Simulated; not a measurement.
**RbLaS2: energy and pressure over a range of volumes**

Aim: scale the cell of RbLaS2 up and down at fixed shape and fractional positions, and get the equilibrium volume and bulk modulus with LAPW, PAW and all-electron datasets made for the crystal.

Program: an electronic-structure code. Level of theory: DFT PBE, scalar-relativistic. These are calculated values, not measurements.

### Step 1. Starting point

Symmetry: R-3m, No. 166, trigonal system. Conventional cell: a = 4.296 Å, b = 4.296 Å, c = 22.930 Å, α = 90.00°, β = 90.00°, γ = 120.00°. Rb (site symmetry -3m) has 6 S at 3.37 Å as nearest neighbours. Around La (site symmetry -3m) lie 6 S at 2.92 Å. Around S (site symmetry 3m) lie 3 La at 2.92 Å and 3 Rb at 3.37 Å.

Coordinates:

```cif
data_structure
_symmetry_space_group_name_H-M 'P 1'
_symmetry_Int_Tables_number 1
_cell_length_a 8.0357
_cell_length_b 8.0357
_cell_length_c 8.0357
_cell_angle_alpha 31.008
_cell_angle_beta 31.008
_cell_angle_gamma 31.008
_cell_volume 122.16
loop_
_atom_site_label
_atom_site_type_symbol
_atom_site_fract_x
_atom_site_fract_y
_atom_site_fract_z
_atom_site_occupancy
Rb1 Rb 0.00000 0.00000 0.00000 1
La1 La 0.50000 0.50000 0.50000 1
S1 S 0.23370 0.23370 0.23370 1
S2 S 0.76630 0.76630 0.76630 1
```

Atoms are numbered in the order of the input: Rb1, La2, S3, S4.

### Step 2. Volume × 0.95, LAPW

input.yaml reads:

```yaml
crystal:
  lattice:
    - [2.1115872213, 1.2191254506, 7.5137570022]
    - [-2.1115872213, 1.2191254506, 7.5137570022]
    - [0.0, -2.4382509012, 7.5137570022]
  atoms:
    - { symbol: Rb, position: [0.0, 0.0, 0.0] }
    - { symbol: La, position: [0.5, 0.5, 0.5] }
    - { symbol: S, position: [0.2337, 0.2337, 0.2337] }
    - { symbol: S, position: [0.7663, 0.7663, 0.7663] }
kpoints:
  mp_grid: { grid: [7, 7, 7] }
scf:
  occupations: { method: fermi_dirac, width: 0.01 }
hamiltonian:
  xc: pbe
  pseudopotentials: { kind: all_electron, lapw: { basis_error: 0.0005 } }
output:
  forces: true
  stress: true
  eigenvalues: true
```

Command:

```
dft run input.yaml --threads 1 --pin off --max-ram 4096MiB --backend cpu --events-out ev --progress --plain --runs-dir out
```

Standard output, shortened:

```text
LAPW: plane waves up to 7.018 Å⁻¹, error target 5.0e-4 eV per atom; small_component_spin mean_spin; S in spheres of 1.327 Å, 14 of its electrons in bands, Dirac shells []; Rb in spheres of 1.541 Å, 27 of its electrons in bands, Dirac shells []; La in spheres of 1.541 Å, 29 of its [...]
Pseudopotentials: kind: all_electron
Pseudopotential: Rb, LAPW, valence charge 27, Koelling and Harmon's equation, gaussian nucleus
Pseudopotential: La, LAPW, valence charge 29, Koelling and Harmon's equation, gaussian nucleus
Pseudopotential: S, LAPW, valence charge 14, Koelling and Harmon's equation, gaussian nucleus
Functional definition: PBE
[...]
Crystal: 4 atoms, lattice volume = 116.056 Å³
[...]
SCF converged after 10 iterations
Free energy (F): -333963.711561 eV
[...]
E sigma→0 (E₀):  -333963.711561 eV
Fermi energy:    8.781092 eV
[...]
--- Forces (eV/Å), atoms counted from 1 ---
  atom   1  Rb     0.00000000     0.00000000     0.00000000
  atom   2  La    -0.00000000    -0.00000000     0.00000000
  atom   3  S      0.00000000     0.00000000     0.15718751
  atom   4  S      0.00000000    -0.00000000    -0.15718751
[...]
--- Stress (GPa, compression-positive) ---
        3.602136       0.000000       0.000000
        0.000000       3.602136       0.000000
        0.000000       0.000000       3.007293
  P = ⅓ Tr σ = 3.4039 GPa (34.039 kbar)
--- Band table (eV; the first three rows and the last of 44) ---
[...]
```

Wall time 42 s (1 thread of Intel Xeon at 2.70GHz, shared host); peak memory 0.56 GiB.

This run gives: pressure 3.40 GPa; gap on the k mesh 2.63 eV (an odd mesh misses the zone boundary); largest force 0.157 eV/Å.

### Step 3. Volume × 0.95, PAW

Edit input.yaml of step 2 so:

```diff
@@ -16,3 +16,3 @@
   xc: pbe
-  pseudopotentials: { kind: all_electron, lapw: { basis_error: 0.0005 } }
+  pseudopotentials: { kind: paw }
 output:
@@ -21 +21,2 @@
   eigenvalues: true
+  efg: { contact_densities: true }
```

Command:

```
dft run input.yaml --threads 1 --pin off --max-ram 4096MiB --backend cpu --events-out ev --progress --plain --runs-dir out
```

Standard output:

```text
basis.fft_grid_basis auto: the FFT boxes are laid along the combinations [[1, 0, -1], [0, 1, -1], [0, 0, 1]] of the cell's own vectors, 4.223, 4.223 and 7.899 Å long. The dense box has 30×30×54 points. Along the cell's own vectors, as sized, it would have 54×54×54, 3.24 times as many. Of the 12 symmetry operations that the crystal satisfies within crystal.symmetry.tolerance (time reversal apart; of a slab, those that keep its plane) the dense box along the cell's own vectors carries 12, and the one as laid loses 8 of those. basis.fft_grid_basis: typed keeps the cell's own vectors: state it where this run's energies or levels are differenced outside the engine with another run's, or held beside a run that keeps those vectors.
Rb, La: output.efg is read without spin–orbit coupling, which moves field gradients at and beside such atoms by some per cent and up to a factor of two; PAW files take it under magnetization.noncollinear and magnetization.spin_orbit
Engine: dft
Pseudopotentials: kind: paw
Pseudopotential: Rb, paw, valence charge 9, recommended cutoff 420 eV (normal)
Pseudopotential: La, paw, valence charge 11, recommended cutoff 420 eV (normal)
Pseudopotential: S, paw, valence charge 6, recommended cutoff 420 eV (normal)
Functional definition: PBE
  parameter kappa = 0.804
  parameter beta = 0.06672455060314922
  exchange = pbe_x(kappa = kappa, mu = beta*pi^2/3)
  correlation = pbe_c(beta = beta)
Crystal: 4 atoms, lattice volume = 116.056 Å³
Basis set: ecut = 420 eV, 2239 PW (Γ), FFT grids on a1−a3, a2−a3, a3, exchange–correlation on 60×60×108 points (8 copies of the dense FFT grid, shifted against one another)
Bands: 20, of which v1, the nominal top of the filled ones, is band 16 counted from 1 (15 counted from 0)
Symmetry: 12 space group operations
Space group: R-3m (ITA 166), of the structure as read, at distance tolerance 4.9e-5 Å
k-points: 44 of 343
Non-local potential: Rb, projectors of the file, l = 0: 3, l = 1: 2, l = 2: 2
Non-local potential: La, projectors of the file, l = 0: 3, l = 1: 2, l = 2: 2, l = 3: 3
Non-local potential: S, projectors of the file, l = 0: 2, l = 1: 2, l = 2: 2
PAW form: soft (Blöchl's): semilocal exchange-correlation on the pseudo side does not see the compensation charge
PAW one-centre angular grid: Rb, 110 points (default); XC on 64 Gauss nodes
PAW one-centre angular grid: La, 590 points (default); XC on 64 Gauss nodes
PAW one-centre angular grid: S, 110 points (default); XC on 64 Gauss nodes
Initial density: superposition of atomic densities (neutral atoms: chi_scale 0, normalization atom), corrected by the library's trained network
Initial wavefunctions: pseudopotential atomic-orbital guess
Functional: x = pbe(κ = 0.804, μ = 0.2195149727645171), c = pbe(β = 0.06672455060314922)
SCF iter   1: F=—  HF=-11329.118551 eV  |F-HF|=—  |Δ(HF+E_count)|=         —  Δρ=7.50e-4  dr2=6.15e-4  ethr=1.77e-3  ⟨swp⟩=7.0  Hψ=4387  notcnv=0
preconditioner: auto → Resta (q_TF=auto, 2.201 Å⁻¹)  ε∞=3.9  [insulator: Δε(μ)=2.616 eV  Ē_g=10.742 eV  σ=0.010 eV  W_gap=1.00  n_scr=22 (ndim 8)  ℏωp=18.2 eV  f_vac=0.025  D(μ)=0.00/eV (n_scr^D=0)  ε∞_Penn≈3.9]
SCF iter   2: F=—  HF=-11329.115333 eV  |F-HF|=—  |Δ(HF+E_count)|=   3.22e-3  Δρ=3.71e-4  dr2=1.09e-4  ethr=1.92e-6  ⟨swp⟩=3.5  Hψ=2603  notcnv=0
SCF iter   3: F=—  HF=-11329.115455 eV  |F-HF|=—  |Δ(HF+E_count)|=   1.22e-4  Δρ=1.07e-4  dr2=9.87e-6  ethr=3.39e-7  ⟨swp⟩=2.8  Hψ=1635  notcnv=0
SCF iter   4: F=—  HF=-11329.115499 eV  |F-HF|=—  |Δ(HF+E_count)|=   4.36e-5  Δρ=3.31e-5  dr2=1.86e-6  ethr=3.09e-8  ⟨swp⟩=2.7  Hψ=1543  notcnv=0
SCF iter   5: F=—  HF=-11329.115500 eV  |F-HF|=—  |Δ(HF+E_count)|=   1.68e-6  Δρ=1.52e-5  dr2=2.70e-7  ethr=5.82e-9  ⟨swp⟩=2.0  Hψ=1358  notcnv=0
SCF iter   6: F=-11329.115501 eV  HF=-11329.115501 eV  |F-HF|=1.93e-8  |Δ(HF+E_count)|=   2.09e-7  Δρ=3.25e-6  dr2=1.01e-8  ethr=3.13e-10  ⟨swp⟩=6.2  Hψ=4276  notcnv=0
SCF 1 converged in 6 iterations: F = -11329.115501 eV  dr2 = 1.01e-8
SCF converged after 6 iterations
Free energy (F): -11329.115501 eV
Harris-Foulkes:  -11329.115501 eV  (|F-HF|=1.93e-8)
Internal energy: -11329.115501 eV  (E = F + TS)
E sigma→0 (E₀):  -11329.115501 eV
Fermi energy:    7.056491 eV
--- Per-component energies (eV) ---
  E_band       = -124.891818
  E_kinetic    = 602.335269
  E_local      = -1177.089907  (includes V_loc(G=0)·N_el)
  E_nonlocal   = 326.750047
  E_hartree    = 348.969097
  E_xc         = -467.121451
  E_vxc        = -463.157893  (∫ρ·V_xc dr)
  E_paw        = -9236.048751  (= ΣΔE_a)
  E_vpaw       = -111.668678  (= ΣTr[D̂ρ^β])
  E_aug_tail   = 0.000002  (compensation charges beyond the density's cutoff)
  E_ewald      = -1726.909806
  E_smearing   = -0.000000  (= −TS)
  E_closure    = -0.000000  (closes the sum)
  Σ components = -11329.115501   (vs F -11329.115501, Δ=0.00e0)
--- Forces (eV/Å), atoms counted from 1 ---
  atom   1  Rb     0.00000000     0.00000000     0.00000000
  atom   2  La    -0.00000000     0.00000000     0.00000000
  atom   3  S      0.00000000    -0.00000000     0.15489904
  atom   4  S      0.00000000     0.00000000    -0.15489904
  max |Σ_I F_I| component: 5.24e-31 eV/Å
--- Stress (GPa, compression-positive) ---
        3.589940       0.000000       0.000000
        0.000000       3.589940       0.000000
        0.000000       0.000000       2.998938
  P = ⅓ Tr σ = 3.3929 GPa (33.929 kbar)
--- PAW observables at the nuclei: V_zz in 10²¹ V/m², potentials from the cell's mean, atoms counted from 1 ---
  atom   1  Rb V_zz =    -4.832271   η = 0.0000   by run symmetry: allowed
            electrostatic potential = -5307.186128 V   contact ρ = 361972.143127 e/Å³
  atom   2  La V_zz =    +6.404196   η = 0.0000   by run symmetry: allowed
            electrostatic potential = -9871.816024 V   contact ρ = 2247072.853086 e/Å³
  atom   3  S  V_zz =    +0.555753   η = 0.0000   by run symmetry: allowed
            electrostatic potential = -1634.814469 V   contact ρ = 19765.670913 e/Å³
  atom   4  S  V_zz =    +0.555753   η = 0.0000   by run symmetry: allowed
            electrostatic potential = -1634.814469 V   contact ρ = 19765.670913 e/Å³
--- Band table (eV; the first three rows and the last of 44) ---
  k-point 0: bands = ["-24.9705", "-19.5930", "-9.1194", "-8.5611", "-8.5611", "-4.9049", "-4.5086", "-3.5947", "-3.5947", "-3.0788", "3.5200", "4.2905", "4.2905", "5.5422", "5.7482", "5.7482", "9.5758", "9.6000", "9.6000", "9.7685"]
  k-point 1: bands = ["-24.9628", "-19.5871", "-9.0680", "-8.7300", "-8.5848", "-4.7569", "-4.5206", "-3.6232", "-3.6139", "-3.1933", "3.7489", "4.3125", "4.3851", "5.2255", "5.5897", "5.6300", "9.1979", "9.6385", "9.7504", "9.8210"]
  k-point 2: bands = ["-24.9455", "-19.5740", "-9.0838", "-8.9199", "-8.6370", "-4.7376", "-4.3840", "-3.6565", "-3.6310", "-3.3826", "4.0178", "4.2807", "4.5459", "4.7652", "5.4647", "5.5782", "8.9683", "9.6386", "9.6404", "9.7819"]
  k-point 43: bands = ["-24.9628", "-19.5872", "-9.0616", "-8.7313", "-8.5848", "-4.9931", "-4.2051", "-3.6138", "-3.5702", "-3.3330", "4.0039", "4.1134", "4.4126", "5.2643", "5.3989", "5.5756", "9.0401", "9.6523", "9.6944", "9.8286"]
```

It took 8.7 s on 1 thread of Intel Xeon at 2.70GHz, shared host; peak memory 0.52 GiB.

In short: pressure 3.39 GPa; gap on the k mesh 2.63 eV (an odd mesh misses the zone boundary); largest force 0.155 eV/Å; Vzz Rb1 -4.83 (η = 0.00), La2 6.40 (η = 0.00), S3 0.56 (η = 0.00) (10²¹ V/m²).

### Step 4. Volume × 0.95, crystal datasets

Edit input.yaml of step 3 so:

```diff
@@ -16,3 +16,3 @@
   xc: pbe
-  pseudopotentials: { kind: paw }
+  pseudopotentials: { kind: all_electron, datasets: crystal }
 output:
```

Command:

```
dft run input.yaml --threads 1 --pin off --max-ram 4096MiB --backend cpu --events-out ev --progress --plain --runs-dir out
```

Standard output:

```text
basis.fft_grid_basis auto: the FFT boxes are laid along the combinations [[1, 0, -1], [0, 1, -1], [0, 0, 1]] of the cell's own vectors, 4.223, 4.223 and 7.899 Å long. The dense box has 24×24×45 points. Along the cell's own vectors, as sized, it would have 45×45×45, 3.52 times as many. Of the 12 symmetry operations that the crystal satisfies within crystal.symmetry.tolerance (time reversal apart; of a slab, those that keep its plane) the dense box along the cell's own vectors carries 12, and the one as laid loses 8 of those. basis.fft_grid_basis: typed keeps the cell's own vectors: state it where this run's energies or levels are differenced outside the engine with another run's, or held beside a run that keeps those vectors.
hamiltonian.pseudopotentials.datasets: crystal makes datasets for this crystal and solves the spheres of its atoms anew in each pass: cutoff 300.0 eV, the density's 1200.0 eV; for an error of 0.50 meV an atom under PBE, 2.0 meV for the cell; an energy difference from a run of another recipe may be off by several times the error for the cell, under r2SCAN by more, where some 0.1 meV an atom stays at smaller errors; S in spheres of 1.376 Å, 6 of its electrons in bands; Rb in spheres of 1.376 Å, 9 of its electrons in bands; La in spheres of 1.376 Å, 11 of its electrons in bands
Rb, La: output.efg is read without spin–orbit coupling, which moves field gradients at and beside such atoms by some per cent and up to a factor of two; PAW files take it under magnetization.noncollinear and magnetization.spin_orbit
Engine: dft
Pseudopotentials: kind: all_electron
Pseudopotential: Rb, paw, valence charge 9, recommended cutoff 300 eV (normal), Koelling and Harmon's equation, gaussian nucleus
Pseudopotential: La, paw, valence charge 11, recommended cutoff 300 eV (normal), Koelling and Harmon's equation, gaussian nucleus
Pseudopotential: S, paw, valence charge 6, recommended cutoff 300 eV (normal), Koelling and Harmon's equation, gaussian nucleus
Functional definition: PBE
  parameter kappa = 0.804
  parameter beta = 0.06672455060314922
  exchange = pbe_x(kappa = kappa, mu = beta*pi^2/3)
  correlation = pbe_c(beta = beta)
Crystal: 4 atoms, lattice volume = 116.056 Å³
Basis set: ecut = 300 eV, 1335 PW (Γ), FFT grids on a1−a3, a2−a3, a3, exchange–correlation on 48×48×90 points (8 copies of the dense FFT grid, shifted against one another)
Bands: 20, of which v1, the nominal top of the filled ones, is band 16 counted from 1 (15 counted from 0)
Symmetry: 12 space group operations
Space group: R-3m (ITA 166), of the structure as read, at distance tolerance 4.9e-5 Å
k-points: 44 of 343
Non-local potential: Rb, projectors of the file, l = 0: 2, l = 1: 1, l = 2: 2
Non-local potential: La, projectors of the file, l = 0: 2, l = 1: 2, l = 2: 1, l = 3: 2
Non-local potential: S, projectors of the file, l = 0: 1, l = 1: 1, l = 2: 2
PAW form: soft (Blöchl's): semilocal exchange-correlation on the pseudo side does not see the compensation charge
PAW one-centre angular grid: Rb, 110 points (default); XC on its mesh's 1897 points in the sphere
PAW one-centre angular grid: La, 590 points (default); XC on its mesh's 1849 points in the sphere
PAW one-centre angular grid: S, 110 points (default); XC on its mesh's 1989 points in the sphere
Initial density: superposition of atomic densities (neutral atoms: chi_scale 0, normalization atom)
Initial wavefunctions: pseudopotential atomic-orbital guess
Functional: x = pbe(κ = 0.804, μ = 0.2195149727645171), c = pbe(β = 0.06672455060314922)
iter 1 solved again at ethr=1.28e-2 eV; its pass at ethr=1.00e-1 eV (dr2=4.09e0 eV) is discarded
SCF iter   1: F=—  HF=-333964.800632 eV  |F-HF|=—  |Δ(HF+E_count)|=         —  Δρ=3.58e-2  dr2=3.97e0  ethr=1.28e-2  ⟨swp⟩=5.1  Hψ=4785  notcnv=0
preconditioner: auto → Resta (q_TF=auto, 2.201 Å⁻¹)  ε∞=3.9  [insulator: Δε(μ)=3.447 eV  Ē_g=10.642 eV  σ=0.010 eV  W_gap=1.00  n_scr=22 (ndim 8)  ℏωp=18.2 eV  f_vac=0.000  D(μ)=0.00/eV (n_scr^D=0)  ε∞_Penn≈3.9]
SCF iter   2: F=—  HF=-333963.860451 eV  |F-HF|=—  |Δ(HF+E_count)|=   9.40e-1  Δρ=1.59e-2  dr2=8.23e-1  ethr=1.24e-2  ⟨swp⟩=3.2  Hψ=2044  notcnv=0  defer=1
iter 3 solved again at ethr=2.24e-4 eV; its pass at ethr=2.57e-3 eV (dr2=7.15e-2 eV) is discarded
SCF iter   3: F=—  HF=-333963.698645 eV  |F-HF|=—  |Δ(HF+E_count)|=   1.62e-1  Δρ=6.54e-3  dr2=7.23e-2  ethr=2.24e-4  ⟨swp⟩=4.2  Hψ=4703  notcnv=0  defer=79
SCF iter   4: F=—  HF=-333963.707934 eV  |F-HF|=—  |Δ(HF+E_count)|=   9.29e-3  Δρ=1.62e-3  dr2=4.50e-3  ethr=2.24e-4  ⟨swp⟩=5.2  Hψ=2365  notcnv=0  defer=86
SCF iter   5: F=—  HF=-333963.711631 eV  |F-HF|=—  |Δ(HF+E_count)|=   3.70e-3  Δρ=3.87e-4  dr2=2.85e-4  ethr=1.41e-5  ⟨swp⟩=5.4  Hψ=2922  notcnv=0  defer=113
SCF iter   6: F=—  HF=-333963.712054 eV  |F-HF|=—  |Δ(HF+E_count)|=   4.23e-4  Δρ=1.64e-4  dr2=4.36e-5  ethr=8.91e-7  ⟨swp⟩=5.5  Hψ=2729  notcnv=0  defer=61
SCF iter   7: F=—  HF=-333963.712130 eV  |F-HF|=—  |Δ(HF+E_count)|=   7.58e-5  Δρ=6.99e-5  dr2=1.14e-5  ethr=1.36e-7  ⟨swp⟩=4.7  Hψ=2636  notcnv=0  defer=26
SCF iter   8: F=—  HF=-333963.712140 eV  |F-HF|=—  |Δ(HF+E_count)|=   1.00e-5  Δρ=1.68e-5  dr2=6.01e-7  ethr=3.55e-8  ⟨swp⟩=4.1  Hψ=2119  notcnv=0  defer=21
SCF iter   9: F=—  HF=-333963.712141 eV  |F-HF|=—  |Δ(HF+E_count)|=   1.46e-6  Δρ=6.05e-6  dr2=1.00e-7  ethr=1.88e-9  ⟨swp⟩=4.5  Hψ=2549  notcnv=0  defer=18
SCF iter  10: F=-333963.712141 eV  HF=-333963.712141 eV  |F-HF|=1.46e-9  |Δ(HF+E_count)|=   7.80e-8  Δρ=2.17e-6  dr2=1.06e-8  ethr=3.13e-10  ⟨swp⟩=4.2  Hψ=2225  notcnv=0  defer=12
SCF 1 converged in 10 iterations: F = -333963.712145 eV  dr2 = 1.06e-8
  Residual-converged pass: ⟨swp⟩=4.8  Hψ=2706  notcnv=0  max |occ|·‖R‖ = 6.4e-6 eV (tolerance 6.7e-6 eV)  dr2=1.12e-8  dr2_onsite=4.14e-9  max |Δocc| = 0.0e0
SCF converged after 10 iterations
Free energy (F): -333963.712145 eV
Harris-Foulkes:  -333963.712145 eV  (|F-HF|=1.46e-9)
Internal energy: -333963.712145 eV  (E = F + TS)
E sigma→0 (E₀):  -333963.712145 eV
Past the cutoff: the bands carry plane waves up to 1.75 times it, of which those up to 1.5 times it add -0.000055 eV an atom, each by itself; the spheres take 0.000044 eV an atom off the energy for waves past 1.75 times it
By the cutoff:   a pressure is off by up to 0.004 GPa (1.2 times the spheres' own share and the shells' term, over an atom's volume, and 0.004 GPa: a bound that held against runs at twice the plane waves)
Past the cutoffs: a stress includes 0.0002 GPa for waves and charges beyond them, in addition to the slope of what the spheres take
In the spheres:  the bands' charges fall short by 1.6e-6 e at most (sound up to 1e-3)
Fermi energy:    8.781183 eV
--- Per-component energies (eV) ---
  The terms above E_closure are by the made datasets' own strengths, without shells solved beside the bands.
--- Forces (eV/Å), atoms counted from 1 ---
  atom   1  Rb     0.00000000     0.00000000    -0.00000000
  atom   2  La     0.00000000    -0.00000000    -0.00000000
  atom   3  S      0.00000000     0.00000000     0.15735512
  atom   4  S      0.00000000    -0.00000000    -0.15735512
  max |Σ_I F_I| component: 2.78e-17 eV/Å
--- Stress (GPa, compression-positive) ---
        3.603055       0.000000       0.000000
        0.000000       3.603055       0.000000
        0.000000       0.000000       3.008095
  P = ⅓ Tr σ = 3.4047 GPa (34.047 kbar)
--- PAW observables at the nuclei: V_zz in 10²¹ V/m², potentials from the cell's mean, atoms counted from 1 ---
  atom   1  Rb V_zz =    -4.757913   η = 0.0000   by run symmetry: allowed
            electrostatic potential = -5307.151367 V   contact ρ = 362044.515269 e/Å³
  atom   2  La V_zz =    +6.485384   η = 0.0000   by run symmetry: allowed
            electrostatic potential = -9871.879850 V   contact ρ = 2246645.340355 e/Å³
  atom   3  S  V_zz =    +0.557851   η = 0.0000   by run symmetry: allowed
            electrostatic potential = -1634.641414 V   contact ρ = 19783.765088 e/Å³
  atom   4  S  V_zz =    +0.557851   η = 0.0000   by run symmetry: allowed
            electrostatic potential = -1634.641414 V   contact ρ = 19783.765088 e/Å³
--- Band table (eV; the first three rows and the last of 44) ---
  k-point 0: bands = ["-23.2444", "-17.8692", "-7.3935", "-6.8360", "-6.8360", "-3.1806", "-2.7842", "-1.8705", "-1.8705", "-1.3548", "5.2450", "6.0154", "6.0154", "7.2667", "7.4727", "7.4727", "11.3079", "11.3248"]
  k-point 1: bands = ["-23.2367", "-17.8633", "-7.3420", "-7.0049", "-6.8597", "-3.0325", "-2.7961", "-1.8990", "-1.8897", "-1.4693", "5.4738", "6.0373", "6.1100", "6.9500", "7.3142", "7.3545", "10.9250", "11.3670"]
  k-point 2: bands = ["-23.2194", "-17.8502", "-7.3587", "-7.1940", "-6.9119", "-3.0130", "-2.6596", "-1.9322", "-1.9068", "-1.6586", "5.7426", "6.0054", "6.2706", "6.4899", "7.1891", "7.3026", "10.6943", "11.3690"]
  k-point 43: bands = ["-23.2367", "-17.8634", "-7.3356", "-7.0062", "-6.8597", "-3.2687", "-2.4806", "-1.8895", "-1.8460", "-1.6090", "5.7288", "5.8383", "6.1374", "6.9888", "7.1234", "7.3000", "10.7668", "11.3815"]
```

It took 27 s on 1 thread of Intel Xeon at 2.70GHz, shared host; peak memory 0.83 GiB.

Result: pressure 3.40 GPa; gap on the k mesh 2.63 eV (an odd mesh misses the zone boundary); largest force 0.157 eV/Å; Vzz Rb1 -4.76 (η = 0.00), La2 6.49 (η = 0.00), S3 0.56 (η = 0.00) (10²¹ V/m²).

(Part 1 of 3 ends here.)
